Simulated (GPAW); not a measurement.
Runs of GPAW 26.7.0 on GaSb. Symmetry: F-43m, No. 216, cubic system. The conventional cell has a = 6.118 Å, b = 6.118 Å, c = 6.118 Å, α = 90.00°, β = 90.00°, γ = 90.00°. Sb (site symmetry -43m) has 4 Ga at 2.65 Å as nearest neighbours. Ga (site symmetry -43m) has 4 Sb at 2.65 Å as nearest neighbours. 

```csv
level,potentials or basis,optimizer,fmax,max steps,eigensolver,gap on the mesh (eV),pressure (GPa),relaxed volume (Å³/atom)
revPBE+D4,"the program's PAW data sets (release 1.2.1) made for this functional, pw",FIRE,0.05 eV/Å,60,-,(b),-0.2,28.38
BLYP+D4,"PAW data sets generated in the run's folder for this functional, pw",FIRE,0.02 eV/Å,100,davidson,none,0.1,(a)
RPBE+D4,"the program's PAW data sets (release 1.2.1) made for this functional, pw",BFGS,0.02 eV/Å,100,-,0.33,0.0,28.07
BLYP+D3(BJ),"PAW data sets generated in the run's folder for this functional, pw",BFGS,0.02 eV/Å,40,davidson,none,0.0,28.74
PBEsol+D3(BJ),"PAW data sets generated in the run's folder for this functional, pw",FIRE,0.05 eV/Å,40,-,(c),0.3,27.46
```

Alike in all rows: task relaxation of cell and atoms; no spin polarisation; cell relaxed; k mesh 8 × 8 × 8; cutoff (eV) 600; smearing fermi-dirac 0.05 eV.

Q: Estimate the missing entries.

A: (a) 28.73; (b) 0.22; (c) 0.34.

Caveats: the real-space grid changes only in steps as the cell moves; spin-orbit coupling is left out, which moves the levels of the heavy elements (some runs); pairwise dispersion overbinds metals, which lowers pressure and volume (some runs); this crystal is a semiconductor, whose small gap the functional closes, so the metal is an error of the method (some runs).

A k mesh can miss the band edges, and the runs leave out spin-orbit coupling on Ga, Sb.

A gap of «none» marks a metal or a gap under the smearing width.

Runs at the PBE level aren't shown here.

Wall-clock times with 2 atoms in the input: BLYP+D3(BJ) cell relaxation, 43 s; PBEsol+D3(BJ) cell relaxation, 75 s; RPBE+D4 cell relaxation, 83 s; BLYP+D4 cell relaxation, 99 s; revPBE+D4 cell relaxation, 1.8 min. They ran on one thread of Arm Neoverse V1. Each time covers all that its run computed. The hosts were shared, so the times are rough.
